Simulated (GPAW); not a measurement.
## CoPd: equation of state with r2SCAN

Crystal: CoPd.

```
Pd Co
1.0
     1.34593    0.77707    4.29392
    -1.34593    0.77707    4.29392
     0.00000   -1.55415    4.29392
Pd Co
1 1
Direct
  0.50000 0.50000 0.50000
  0.00000 0.00000 0.00000
```

The cell comes from a database or a generator and needn't be the stable form of this composition.

```yaml
Program: GPAW 26.7.0
Task: equation of state
Functional: r2SCAN
Potentials_or_basis: GPAW PAW data sets (gpaw-data 1.2.1)
Cutoff: 600 eV
Basis: pw
k_mesh: 8 × 8 × 8
Occupations: fermi-dirac, width 0.05 eV
Spin: collinear spin, ferromagnetic start
Starting_moments: "[0.0, 2.0] μB"
```

```json
{
 "Equilibrium volume": "13.22 Å³/atom (rough: see the caveat)",
 "Bulk modulus at fixed shape and positions": "189 GPa (rough)"
}
```

Energy against volume, from the lowest point:
```tsv
volume (Å³/atom)	energy (meV/atom)
12.665	15.50
12.934	3.97
13.203	0.00
13.473	2.62
13.742	10.93
14.012	24.03
14.281	41.29
```

Wall time 37 min on 4 MPI ranks on Arm Neoverse V1, with other jobs on the host, peak memory 0.74 GiB a rank.

Caveat: the cell was scaled at fixed shape and fractional positions, which overstates the stiffness of a crystal with free parameters, most of all of layers and chains; the PAW data sets were made with another functional, which shifts forces and pressure a little; the program warned that so skewed a cell can give wrong results.
